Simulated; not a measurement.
# SnSe: the effect of functional

The system is SnSe, a slab with vacuum.

```
CELL_PARAMETERS angstrom
4.25657 0.00000 0.00000
0.00000 4.25657 0.00000
0.00000 0.00000 10.91693
ATOMIC_POSITIONS crystal
Sn 0.00000 0.50000 0.62777
Sn 0.50000 0.00000 0.37223
Se 0.00000 0.50000 0.38396
Se 0.50000 0.00000 0.61604
```

The cell isn't the ideal one: volume scaled by 0.98.

Alike in all runs:

* Program: an electronic-structure code
* Task: single point
* Potentials or basis: all-electron LAPW, scalar-relativistic
* Basis error allowed: 0.002 eV/atom
* k mesh: 6 × 6 × 3
* Occupations: fermi-dirac, width 0.05 eV
* Spin: no spin polarisation

```tsv
functional	cutoff	gap on the mesh (eV)	largest force (eV/Å)
LDA	244 eV (chosen from the basis error)	1.45	0.11
PBEsol	243 eV (chosen from the basis error)	?	?
r2SCAN	243 eV (chosen from the basis error)	1.76	0.15
```

Question: What does the run with functional PBEsol give?

Answer: gap on the mesh 1.45 eV; largest force 0.19 eV/Å.

Caveats: spin-orbit coupling is left out, which moves the levels of the heavy elements.

A k mesh can miss the band edges.

Wall time of the runs with 4 atoms in the input: LDA single point, 20 s on 2 threads of Arm Neoverse V2; r2SCAN single point, 25 s on 2 threads of Arm Neoverse V2; PBEsol single point, 29 s on 2 threads of Arm Neoverse V1. This isn't a like-for-like benchmark. The hosts were shared, and the program was a development build.
